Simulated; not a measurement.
**AuTe2: pressure against volume**

AuTe2, P-3m1, a = 4.156 Å, c = 5.083 Å. The structure is a COD entry; whether it is the stable form wasn't checked. The program: PBEsol, PAW, 420 eV, Γ-centred 12×12×8 mesh on 3 atoms, Gaussian smearing 0.10 eV; no spin polarisation. Shape and atoms are relaxed at each volume; pressure is positive in compression.

```
V (Å³/atom) P (GPa)
     22.302        ?
     23.062     9.66
     23.822     5.82
     24.583     2.64
     25.343    -0.01
     26.103    -2.18
     26.864    -3.95
     27.877    -5.77
```

Problem. Take V0 = 25.343 Å³/atom, count pressures from its P0 = -0.01 GPa, fit the third-order Birch–Murnaghan form to the other rows, and predict the missing pressure.

Solution. With the Eulerian strain f = ½[(V0/V)^(2/3) − 1] and y = (P − P0)/[3f(1 + 2f)^(5/2)], the form is the line y = B0 + 1.5 B0 (B0′ − 4) f. Rows (f, y): 0.03245, 84.9; 0.02106, 83.2; 0.01025, 81.9; -0.00975, 77.9; -0.01906, 75.9; -0.03078, 73.1. Means f = 0.0006950, y = 79.483; Σ(Δf)² = 0.003004, ΣΔfΔy = 0.5590; the slope is their ratio. y = 79.35 + 186.1 f GPa, so B0 = 79.3 GPa and B0′ = 4 + 2 × (186.1)/(3 × 79.35) = 5.56. At V = 22.302, f = 0.04448, y = 87.63 and P = 14.46 GPa. The run gave 14.25 GPa, so the fit is 0.21 GPa too high, 1 % of the span of the series, against an rms of 0.03 GPa on the fitted rows. The row lies outside the fitted range. The points of y bend away from a line: a fourth-order term fitted to them gives P = 14.21 GPa at this row's volume (the line 14.46, the run 14.25).

Spin–orbit coupling is left out, which can shift energies with elements as heavy as these.

Wall times with 3 atoms in the input, where recorded: PBEsol fixed-volume relaxation (7 runs), 90 s to 3 min each; PBEsol cell relaxation, 8.2 min. They ran on one thread of various Arm Neoverse and Intel Xeon processors. Launch command of the longest: `dft run input.yaml --threads 1 --pin off --max-ram 4096MiB --backend cpu --events-out ev --progress --plain --runs-dir out`. This isn't a like-for-like benchmark. The hosts were shared, so the times are rough. The program was a development build.
